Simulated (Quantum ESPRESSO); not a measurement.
# SiC (Moissanite 3C) (F-43m) in Quantum ESPRESSO: a series of runs

One crystal, SiC (Moissanite 3C), is run at these levels: LDA; tasks: phonons.

All numbers are computed with Quantum ESPRESSO 7.5; they aren't measurements. Logs are shortened: lines on timing, memory, paths and dates and some standing lists are left out, and cuts for length are marked.

**Experimental background.**

From “Infrared properties of SiC particles”, 1999, arxiv:astro-ph/9903031, for a bulk crystal of SiC: high-frequency dielectric constant 6.49.

The results are compared with them further down.

**1. The crystal as given**

The structure is cubic, space group F-43m (No. 216). The conventional cell has a = 4.358 Å, b = 4.358 Å, c = 4.358 Å, α = 90.00°, β = 90.00°, γ = 90.00°. Si (site symmetry -43m) has 4 C at 1.89 Å as nearest neighbours. C (site symmetry -43m) is surrounded by 4 Si at 1.89 Å.

**2. Phonons, LDA**

pw.in

```
&CONTROL
  calculation = 'scf'
  prefix = 'pwscf'
  outdir = './tmp'
  pseudo_dir = './pseudo'
  tprnfor = .true.
  tstress = .true.
  disk_io = 'low'
/
&SYSTEM
  ibrav = 0
  nat = 2
  ntyp = 2
  ecutwfc = 45
  ecutrho = 360
  nbnd = 9
  occupations = 'smearing'
  smearing = 'fd'
  degauss = 0.00367493
/
&ELECTRONS
  conv_thr = 4d-10
  electron_maxstep = 120
  mixing_beta = 0.5
/
ATOMIC_SPECIES
Si    28.0850 si_lda_v1.uspp.F.UPF
C     12.0110 c_lda_v1.2.uspp.F.UPF
CELL_PARAMETERS angstrom
   0.0000000000    2.1790000000    2.1790000000
   2.1790000000    0.0000000000    2.1790000000
   2.1790000000    2.1790000000    0.0000000000
ATOMIC_POSITIONS crystal
Si     0.0000000000    0.0000000000    0.0000000000
C      0.7500000000    0.7500000000    0.7500000000
K_POINTS automatic
6 6 6 1 1 1
```

relax.in

```
&CONTROL
  calculation = 'vc-relax'
  prefix = 'pwscf'
  outdir = './tmp'
  pseudo_dir = './pseudo'
  tprnfor = .true.
  tstress = .true.
  disk_io = 'low'
  nstep = 40
  forc_conv_thr = 0.0001
  etot_conv_thr = 1d-06
/
&SYSTEM
  ibrav = 0
  nat = 2
  ntyp = 2
  ecutwfc = 45
  ecutrho = 360
  nbnd = 9
  occupations = 'smearing'
  smearing = 'fd'
  degauss = 0.00367493
/
&ELECTRONS
  conv_thr = 4d-10
  electron_maxstep = 120
  mixing_beta = 0.5
/
&IONS
  ion_dynamics = 'bfgs'
/
&CELL
  cell_dynamics = 'bfgs'
  press = 0
  press_conv_thr = 0.2
/
ATOMIC_SPECIES
Si    28.0850 si_lda_v1.uspp.F.UPF
C     12.0110 c_lda_v1.2.uspp.F.UPF
CELL_PARAMETERS angstrom
   0.0000000000    2.1790000000    2.1790000000
   2.1790000000    0.0000000000    2.1790000000
   2.1790000000    2.1790000000    0.0000000000
ATOMIC_POSITIONS crystal
Si     0.0000000000    0.0000000000    0.0000000000
C      0.7500000000    0.7500000000    0.7500000000
K_POINTS automatic
6 6 6 1 1 1
```

scf2.in

```
&CONTROL
  calculation = 'scf'
  prefix = 'pwscf'
  outdir = './tmp'
  pseudo_dir = './pseudo'
  tprnfor = .true.
  tstress = .true.
  disk_io = 'low'
/
&SYSTEM
  ibrav = 0
  nat = 2
  ntyp = 2
  ecutwfc = 45
  ecutrho = 360
  nbnd = 9
  occupations = 'fixed'
/
&ELECTRONS
  conv_thr = 1d-13
  electron_maxstep = 120
  mixing_beta = 0.5
  startingpot = 'file'
  startingwfc = 'file'
/
ATOMIC_SPECIES
Si    28.0850 si_lda_v1.uspp.F.UPF
C     12.0110 c_lda_v1.2.uspp.F.UPF
CELL_PARAMETERS angstrom
   0.0000000000    2.1641203741    2.1641203741
   2.1641203741    0.0000000000    2.1641203741
   2.1641203741    2.1641203741    0.0000000000
ATOMIC_POSITIONS crystal
Si     0.0000000000    0.0000000000    0.0000000000
C      0.7500000000    0.7500000000    0.7500000000
K_POINTS automatic
6 6 6 1 1 1
```

ph.in

```
phonons of SiC
&INPUTPH
  prefix = 'pwscf'
  outdir = './tmp'
  tr2_ph = 1d-18
  fildyn = 'dyn'
  niter_ph = 90
  alpha_mix(1) = 0.7
  epsil = .true.
/
0.0000000000 0.0000000000 0.0000000000
```

dynmat.in

```
&INPUT
  fildyn = 'dyn'
  asr = 'crystal'
  lperm = .true.
  filout = 'dynmat.disp'
  fileig = 'dynmat.eig'
/
```

dynmat_lo.in

```
&INPUT
  fildyn = 'dyn'
  asr = 'crystal'
  filout = 'dynmat_lo.disp'
  fileig = 'dynmat_lo.eig'
  q(1) = 0
  q(2) = 0
  q(3) = 1
/
```

Potentials or basis: GBRV 1.5 LDA.

Command:

```console
$ OMP_NUM_THREADS=1 pw.x -in pw.in > pw.out
$ OMP_NUM_THREADS=1 pw.x -in relax.in > relax.out
$ OMP_NUM_THREADS=1 pw.x -in scf2.in > scf2.out
$ OMP_NUM_THREADS=1 ph.x -in ph.in > ph.out
$ OMP_NUM_THREADS=1 dynmat.x -in dynmat.in > dynmat.out
$ OMP_NUM_THREADS=1 dynmat.x -in dynmat_lo.in > dynmat_lo.out
```

pw.out:

```text
This program is part of the open-source Quantum ESPRESSO suite
     for quantum simulation of materials; please cite
[... 9 lines left out ...]
     --------------------
     sticks:   dense  smooth     PW     G-vecs:    dense   smooth      PW
     Sum         847     421    139                16145     5769    1067

     Using Slab Decomposition

     bravais-lattice index     =            0
     lattice parameter (alat)  =       5.8233  a.u.
     unit-cell volume          =     139.6363 (a.u.)^3
     number of atoms/cell      =            2
     number of atomic types    =            2
     number of electrons       =         8.00
     number of Kohn-Sham states=            9
     kinetic-energy cutoff     =      45.0000  Ry
     charge density cutoff     =     360.0000  Ry
     scf convergence threshold =      4.0E-10
     mixing beta               =       0.5000
     number of iterations used =            8  plain     mixing
     Exchange-correlation= SLA  PZ   NOGX NOGC
                           (   1   1   0   0   0   0   0)

     celldm(1)=   5.823326  celldm(2)=   0.000000  celldm(3)=   0.000000
     celldm(4)=   0.000000  celldm(5)=   0.000000  celldm(6)=   0.000000

[... 8 lines left out ...]
               b(3) = (  0.707107  0.707107 -0.707107 )

     PseudoPot. # 1 for Si read from file:
     si_lda_v1.uspp.F.UPF
     Pseudo is Ultrasoft + core correction, Zval =  4.0
     Generated by new atomic code, or converted to UPF format
     Using radial grid of  899 points,  6 beta functions with:
                l(1) =   0
                l(2) =   0
                l(3) =   1
                l(4) =   1
                l(5) =   2
                l(6) =   2
     Q(r) pseudized with  8 coefficients,  rinner =    0.900   0.900   0.900
                                                       0.900   0.900

     PseudoPot. # 2 for C  read from file:
     c_lda_v1.2.uspp.F.UPF
     Pseudo is Ultrasoft + core correction, Zval =  4.0
     Generated by new atomic code, or converted to UPF format
     Using radial grid of  721 points,  4 beta functions with:
                l(1) =   0
                l(2) =   0
                l(3) =   1
                l(4) =   1
     Q(r) pseudized with  8 coefficients,  rinner =    1.100   1.100   1.100

     atomic species   valence    mass     pseudopotential
     Si                4.00    28.08500     Si( 1.00)
     C                 4.00    12.01100     C ( 1.00)

     24 Sym. Ops. (no inversion) found

   Cartesian axes

     site n.     atom                  positions (alat units)
         1        Si     tau(   1) = (   0.0000000   0.0000000   0.0000000  )
         2        C      tau(   2) = (   1.0606602   1.0606602   1.0606602  )

     number of k points=    28  Fermi-Dirac smearing, width (Ry)=  0.0037
                       cart. coord. in units 2pi/alat
        k(    1) = (   0.0589256   0.0589256   0.0589256), wk =   0.0185185
        k(    2) = (   0.1767767   0.1767767  -0.0589256), wk =   0.0555556
        k(    3) = (   0.2946278   0.2946278  -0.1767767), wk =   0.0555556
        k(    4) = (  -0.2946278  -0.2946278   0.4124790), wk =   0.0555556
        k(    5) = (  -0.1767767  -0.1767767   0.2946278), wk =   0.0555556
        k(    6) = (  -0.0589256  -0.0589256   0.1767767), wk =   0.0555556
[... 20 lines left out ...]
        k(   27) = (   0.2946278   0.2946278   0.2946278), wk =   0.0185185
        k(   28) = (  -0.2946278  -0.2946278   0.8838835), wk =   0.0555556

     Dense  grid:    16145 G-vectors     FFT dimensions: (  36,  36,  36)

     Smooth grid:     5769 G-vectors     FFT dimensions: (  25,  25,  25)

     Initial potential from superposition of free atoms

     starting charge       7.9994, renormalised to       8.0000
     Starting wfcs are    8 randomized atomic wfcs +    1 random wfcs

     Self-consistent Calculation

     iteration #  1     ecut=    45.00 Ry     beta= 0.50
     Davidson diagonalization with overlap
     ethr =  1.00E-02,  avg # of iterations =  5.0

     total energy              =     -21.08524783 Ry
     estimated scf accuracy    <       0.45967580 Ry

     iteration #  2     ecut=    45.00 Ry     beta= 0.50
     Davidson diagonalization with overlap
     ethr =  5.75E-03,  avg # of iterations =  1.7

     total energy              =     -21.19637564 Ry
     estimated scf accuracy    <       0.02745293 Ry

     iteration #  3     ecut=    45.00 Ry     beta= 0.50
     Davidson diagonalization with overlap
     ethr =  3.43E-04,  avg # of iterations =  2.4

     total energy              =     -21.19980823 Ry
     estimated scf accuracy    <       0.00280781 Ry

     iteration #  4     ecut=    45.00 Ry     beta= 0.50
     Davidson diagonalization with overlap
     ethr =  3.51E-05,  avg # of iterations =  2.4

     total energy              =     -21.20000931 Ry
     estimated scf accuracy    <       0.00014101 Ry

     iteration #  5     ecut=    45.00 Ry     beta= 0.50
     Davidson diagonalization with overlap
     ethr =  1.76E-06,  avg # of iterations =  4.5

     total energy              =     -21.20008494 Ry
     estimated scf accuracy    <       0.00002023 Ry

     iteration #  6     ecut=    45.00 Ry     beta= 0.50
     Davidson diagonalization with overlap
     ethr =  2.53E-07,  avg # of iterations =  2.0

     total energy              =     -21.20008936 Ry
     estimated scf accuracy    <       0.00000008 Ry

     iteration #  7     ecut=    45.00 Ry     beta= 0.50
     Davidson diagonalization with overlap
     ethr =  9.47E-10,  avg # of iterations =  3.5

     total energy              =     -21.20008951 Ry
     estimated scf accuracy    <       0.00000004 Ry

     iteration #  8     ecut=    45.00 Ry     beta= 0.50
     Davidson diagonalization with overlap
     ethr =  4.85E-10,  avg # of iterations =  1.0

     total energy              =     -21.20008951 Ry
     estimated scf accuracy    <          6.3E-09 Ry

     iteration #  9     ecut=    45.00 Ry     beta= 0.50
     Davidson diagonalization with overlap
     ethr =  7.91E-11,  avg # of iterations =  2.0

     End of self-consistent calculation

          k = 0.0589 0.0589 0.0589 (   718 PWs)   bands (ev):

    -5.9622   8.4995   9.1225   9.1225  15.7084  16.5803  16.5885  16.5885
    22.9267

          k = 0.1768 0.1768-0.0589 (   710 PWs)   bands (ev):

    -5.2459   6.2191   7.9825   9.0049  15.7935  16.8501  16.8787  17.9879
    21.0204

          k = 0.2946 0.2946-0.1768 (   718 PWs)   bands (ev):

    -3.5824   2.5650   7.4970   8.3969  15.1440  16.4586  16.7628  19.3400
    22.7865

          k =-0.2946-0.2946 0.4125 (   719 PWs)   bands (ev):

    -2.4532   0.8711   7.6237   7.9539  14.8029  16.0443  16.7999  19.6756
    24.3129

          k =-0.1768-0.1768 0.2946 (   718 PWs)   bands (ev):

    -4.2169   3.7403   7.9963   8.2047  14.9966  16.5353  17.5154  18.6436
    21.9059

          k =-0.0589-0.0589 0.1768 (   705 PWs)   bands (ev):

    -5.6014   7.4170   8.5362   8.7906  15.5138  16.4103  17.4198  17.5138
    20.8522

          k = 0.2946 0.0589 0.0589 (   704 PWs)   bands (ev):

    -4.8900   6.1631   7.7233   7.8468  14.2353  16.3763  18.3158  18.7010
    20.5544

          k = 0.4125 0.1768-0.0589 (   710 PWs)   bands (ev):

    -3.5383   3.9463   6.1823   7.3131  13.7923  16.4590  18.1325  19.7584
    22.1298

          k =-0.1768-0.4125 0.5303 (   714 PWs)   bands (ev):

    -1.8651   1.4771   5.4599   6.9717  13.9853  16.8641  19.0974  19.9481
    22.5953

          k =-0.0589-0.2946 0.4125 (   708 PWs)   bands (ev):

    -2.9383   2.9801   5.2880   7.6455  14.7792  16.7641  18.4834  19.2278
    22.0642

          k = 0.0589-0.1768 0.2946 (   711 PWs)   bands (ev):

    -4.5475   5.0193   7.0875   8.4393  15.1363  16.8742  17.6864  18.1412
    21.0333

          k = 0.5303 0.0589 0.0589 (   709 PWs)   bands (ev):

    -2.5592   3.2616   5.9523   6.4166  11.6144  14.3272  21.3394  21.5431
    23.0205

          k =-0.0589-0.5303 0.6482 (   715 PWs)   bands (ev):

    -1.1233   1.9509   4.6143   5.8247  12.2213  15.4075  20.7317  22.4053
    22.8262

          k = 0.0589-0.4125 0.5303 (   712 PWs)   bands (ev):

    -1.3870   1.9799   3.9897   6.6091  13.5408  17.7806  19.5266  20.4946
    21.9133

          k = 0.1768-0.2946 0.4125 (   714 PWs)   bands (ev):

    -2.7247   1.7384   6.6957   7.7540  14.7888  16.1176  17.8134  19.6869
    22.9943

          k =-0.6482 0.0589 0.0589 (   712 PWs)   bands (ev):

    -1.2557   1.7850   5.5364   6.1277  11.0074  13.9008  22.5715  22.5879
    23.4934

          k =-0.5303 0.1768-0.0589 (   714 PWs)   bands (ev):

    -2.2997   2.9374   5.2786   6.2908  12.7484  15.7662  19.4073  21.3897
    22.9285

          k =-0.4125 0.0589 0.0589 (   712 PWs)   bands (ev):

    -3.8544   4.8038   6.7754   6.9696  12.7773  15.1988  19.7785  20.1371
    21.8302

          k = 0.1768 0.1768 0.1768 (   715 PWs)   bands (ev):

    -4.8976   4.9470   8.6087   8.6087  15.1575  17.0204  17.0204  18.4649
    22.2623

          k = 0.2946 0.2946 0.0589 (   718 PWs)   bands (ev):

    -3.8805   3.8894   6.1553   8.4773  15.5241  16.9660  17.4202  18.6665
    21.0562

          k =-0.2946-0.2946 0.6482 (   706 PWs)   bands (ev):

    -2.1468   2.2556   4.4842   7.5466  13.8351  18.1288  18.7003  19.9113
    22.7213

          k =-0.1768-0.1768 0.5303 (   711 PWs)   bands (ev):

    -2.1055   2.1652   5.2529   6.9025  12.8759  17.0674  19.5910  19.6010
    22.9798

          k = 0.4125 0.1768 0.1768 (   713 PWs)   bands (ev):

    -3.2473   2.7874   6.9013   7.3786  13.9255  17.0304  18.4062  18.6036
    22.5300

          k =-0.1768-0.4125 0.7660 (   714 PWs)   bands (ev):

    -1.8491   2.3763   4.5959   6.2834  14.2208  17.1437  18.2323  20.9355
    22.3010

          k =-0.0589-0.2946 0.6482 (   713 PWs)   bands (ev):

    -0.9734   2.1265   4.0594   5.2663  13.9231  17.4723  18.7656  20.4745
    22.8173

          k =-0.7660 0.1768 0.1768 (   713 PWs)   bands (ev):

    -1.1518   1.9366   3.8840   6.6476  12.3290  16.8913  20.7114  21.0372
    22.4517

          k = 0.2946 0.2946 0.2946 (   721 PWs)   bands (ev):

    -3.0440   1.4440   8.2149   8.2149  14.6669  16.4734  16.4734  19.1370
    24.8174

          k =-0.2946-0.2946 0.8839 (   710 PWs)   bands (ev):

    -2.1557   1.1931   6.1281   7.7000  14.2849  16.8667  17.6640  20.2436
    23.7129

     the Fermi energy is    10.0638 ev

!    total energy              =     -21.20008951 Ry
     estimated scf accuracy    <          2.9E-12 Ry
     smearing contrib. (-TS)   =      -0.00000000 Ry
     internal energy E=F+TS    =     -21.20008951 Ry

     The total energy is F=E-TS. E is the sum of the following terms:
     one-electron contribution =       5.52355118 Ry
     hartree contribution      =       2.31326862 Ry
     xc contribution           =      -8.10568755 Ry
     ewald contribution        =     -20.93122177 Ry

     convergence has been achieved in   9 iterations

     Forces acting on atoms (cartesian axes, Ry/au):

     atom    1 type  1   force =    -0.00000000   -0.00000000   -0.00000000
     atom    2 type  2   force =     0.00000000    0.00000000    0.00000000

     Total force =     0.000000     Total SCF correction =     0.000000

     Computing stress (Cartesian axis) and pressure

          total   stress  (Ry/bohr**3)                   (kbar)     P=      -45.34
  -0.00030823  -0.00000000  -0.00000000          -45.34       -0.00       -0.00
  -0.00000000  -0.00030823  -0.00000000           -0.00      -45.34       -0.00
  -0.00000000  -0.00000000  -0.00030823           -0.00       -0.00      -45.34

=------------------------------------------------------------------------------=
   JOB DONE.
=------------------------------------------------------------------------------=
```

Run time: 73 s. Hardware: 1 thread of Intel Xeon Platinum 8375C at 2.90GHz (Ice Lake), shared host; peak memory 0.1 GiB.

Results:

| Item | Value |
| --- | --- |
| Free energy | -288.4476 eV |
| Relaxed volume | 10.14 Å³/atom |
| Relaxed cell | a = 3.061 Å, b = 3.061 Å, c = 3.061 Å, α = 60.00°, β = 60.00°, γ = 60.00° |
| Space group after relaxing (to 0.05 Å) | F-43m (No. 216) |
| Pressure after relaxing | 0.0 GPa |
| Electronic dielectric tensor (diagonal) | 6.92 |
| Born charges (mean of the diagonal) | Si +2.73; C -2.73 e |
| Highest phonon frequency at Γ, LO-TO splitting left out | 798 cm⁻¹ |
| Static dielectric tensor (diagonal) | 10.30 |

Step by step:
| step | energy change (eV) | largest force (eV/Å) | pressure (GPa) | volume (Å³) |
| --- | --- | --- | --- | --- |
| 1 | 0.0000 | 0.0000 | -4.53 | 20.69 |
| 2 | -0.0059 | 0.0000 | 0.61 | 20.22 |
| 3 | -0.0060 | 0.0000 | -0.02 | 20.27 |
| 4 | -0.0060 | 0.0000 | 0.00 | 20.27 |

Final structure:
```
Si C
1.0
     0.00000    2.16412    2.16412
     2.16412    0.00000    2.16412
     2.16412    2.16412    0.00000
Si C
1 1
Direct
  0.00000 0.00000 0.00000
  0.75000 0.75000 0.75000
```

Phonon frequencies in cm⁻¹ (negative: imaginary):
```csv
q point,frequencies
"(0.000, 0.000, 0.000)",-7 -7 -7 798 798 798
```

Electronic dielectric tensor:
```
6.92 0.00 0.00
0.00 6.92 0.00
0.00 0.00 6.92
```

Born effective charge tensors (e):
atom 1, Si
```
2.73 0.00 0.00
0.00 2.73 0.00
0.00 0.00 2.73
```
atom 2, C
```
-2.73  0.00  0.00
 0.00 -2.73  0.00
 0.00  0.00 -2.73
```

Optical modes at Γ, degenerate ones joined, polar ones without the macroscopic field:
```
cm⁻¹  components  symmetry     active in  IR intensity, summed ((D/Å)²/amu)
 798           3        T2  IR and Raman                              61.37
```

Zone-centre frequencies without and with the macroscopic field along z (cm⁻¹):
|  | optical modes in rising order |
| --- | --- |
| without | 798 798 798 |
| with the field | 798 798 974 |

Static dielectric tensor, electrons and zone-centre modes:
```
10.30  0.00  0.00
 0.00 10.30  0.00
 0.00  0.00 10.30
```

(Part 1 of 2 ends here.)
